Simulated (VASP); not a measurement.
Wanted: the native input for a VASP 6.6.1 run.

- Task: density of states
- Functional: PBEsol
- Potentials or basis: VASP PAW PBE potentials, release 64 (Rh_pv, Ca_sv, P)
- Cutoff: 520 eV
- k mesh: 7 × 7 × 7
- Occupations: fermi-dirac, width 0.05 eV
- Spin: no spin polarisation
- Hubbard terms: Rh d U = 8 eV
- k mesh for the DOS: 11 × 11 × 11
- Occupations for the DOS: tetrahedron
- Further INCAR settings: ALGO = Normal; EDIFF = 1e-06; NBANDS = 33

The system is CaP2Rh2.

```
Rh Ca P
1.0
    -2.00778    2.00778    4.83372
     2.00778   -2.00778    4.83372
     2.00778    2.00778   -4.83372
Rh Ca P
2 1 2
Direct
  0.25000 0.75000 0.50000
  0.75000 0.25000 0.50000
  0.00000 0.00000 0.00000
  0.38447 0.38447 0.00000
  0.61553 0.61553 0.00000
```

The cell is a database's computed one.

These files were run (other wordings do the same):

POSCAR

```
CaP2Rh2
1.0
   -2.0077766950      2.0077766950      4.8337190747
    2.0077766950     -2.0077766950      4.8337190747
    2.0077766950      2.0077766950     -4.8337190747
Rh Ca P
2 1 2
Direct
    0.2500000000      0.7500000000      0.5000000000
    0.7500000000      0.2500000000      0.5000000000
    0.0000000000      0.0000000000      0.0000000000
    0.3844655400      0.3844655400      0.0000000000
    0.6155344600      0.6155344600      0.0000000000
```

INCAR.step1

```
PREC = Accurate ; ENCUT = 520
EDIFF = 1E-6 ; ISMEAR = -1
SIGMA = 0.05 ; LREAL = F
LASPH = T ; NELM = 100
ALGO = Normal ; ISIF = 2
LWAVE = F ; LCHARG = T
LMAXMIX = 4 ; LDAU = T
LDAUTYPE = 2 ; LDAUL = 2 -1 -1
LDAUU = 8 0 0 ; LDAUJ = 0 0 0
LDAUPRINT = 1 ; GGA = PS
NBANDS = 33
```

KPOINTS.step1

```
Automatic mesh
0
Gamma
  7 7 7
```

INCAR.step2

```
PREC = Accurate ; ENCUT = 520
EDIFF = 1E-6 ; ISMEAR = -5
SIGMA = 0.05 ; LREAL = F
LASPH = T ; NELM = 100
ALGO = Normal ; ISIF = 2
LWAVE = F ; LCHARG = F
LMAXMIX = 4 ; LDAU = T
LDAUTYPE = 2 ; LDAUL = 2 -1 -1
LDAUU = 8 0 0 ; LDAUJ = 0 0 0
LDAUPRINT = 1 ; GGA = PS
LORBIT = 11 ; NBANDS = 33
NEDOS = 1001 ; ICHARG = 11
```

KPOINTS.step2

```
Automatic mesh
0
Gamma
  11 11 11
```

Potentials or basis: VASP PAW PBE potentials, release 64 (Rh_pv, Ca_sv, P).

Launch:

```sh
$ cat potpaw_PBE.64/Rh_pv/POTCAR potpaw_PBE.64/Ca_sv/POTCAR potpaw_PBE.64/P/POTCAR > POTCAR
$ cp INCAR.step1 INCAR
$ cp KPOINTS.step1 KPOINTS
$ mpirun -np 1 vasp_std > vasp.out
$ cp INCAR.step2 INCAR
$ cp KPOINTS.step2 KPOINTS
$ mpirun -np 1 vasp_std > vasp.out
```

Results of the run:

The valence electrons inside the program's atomic spheres are Rh 14.28; Ca 8.19; P 2.39.

Caveat: U without spin polarisation on a metal has little footing; the U is typed as a test and isn't derived for this compound.

Run time: 3.5 min on 1 thread of Intel(R) Xeon(R) 6975P-C (Granite Rapids) (shared host), peak memory 0.46 GiB.
